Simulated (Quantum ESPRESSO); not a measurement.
# ScGa3 under changes of volume

One of the cells (17.167 Å³/atom); the others are scaled copies at fixed shape and fractional positions:

```xyz
4
Lattice="4.0950 0.0000 0.0000 0.0000 4.0950 0.0000 0.0000 0.0000 4.0950" Properties=species:S:1:pos:R:3 pbc="T T T"
Ga    2.0475    2.0475    0.0000
Ga    2.0475    0.0000    2.0475
Ga    0.0000    2.0475    2.0475
Sc    0.0000    0.0000    0.0000
```

| Quantity | Value |
| --- | --- |
| Program | Quantum ESPRESSO 7.5 |
| Functional | PBEsol |
| Potentials or basis | GBRV 1.5 PBEsol |
| Cutoff | 612 eV |
| Density cutoff | 4898 eV |
| k mesh | 7 × 7 × 7 |
| Occupations | fermi-dirac, width 0.05 eV |
| Spin | no spin polarisation |

```csv
volume (Å³/atom),energy over the lowest point (meV/atom),pressure (GPa)
16.137,2.58,1.4
16.481,0.00,-0.4
16.824,1.14,-2.0
17.167,5.28,-3.4
17.511,11.96,-4.6
17.854,?,?
18.197,32.16,-6.7
```

Question: What does the run at 17.854 Å³/atom give?

Answer: Energy over the lowest point 21.00 meV/atom; pressure -5.7 GPa.

Worked out: A Birch-Murnaghan fit of order 3 (a polynomial in V^(-2/3)) to the other rows has its minimum at 16.54 Å³/atom with B0 = V·E''(V) = 77 GPa and B' = 5.8. It gives 21.09 meV/atom at 17.854 Å³/atom, against the run's 21.00, and -dE/dV = -4.7 GPa, against -5.7.

Energies are extrapolated to zero smearing.

Time and hardware: 7 timed runs behind this (PBEsol single point; inputs of 4 atoms) took 40 to 51 s of wall time each (median 44 s), on one thread of AMD EPYC 7B13 (Zen 3). Launch command: `OMP_NUM_THREADS=1 pw.x -in pw.in > pw.out`. The hosts were shared with other jobs, which can slow a run.
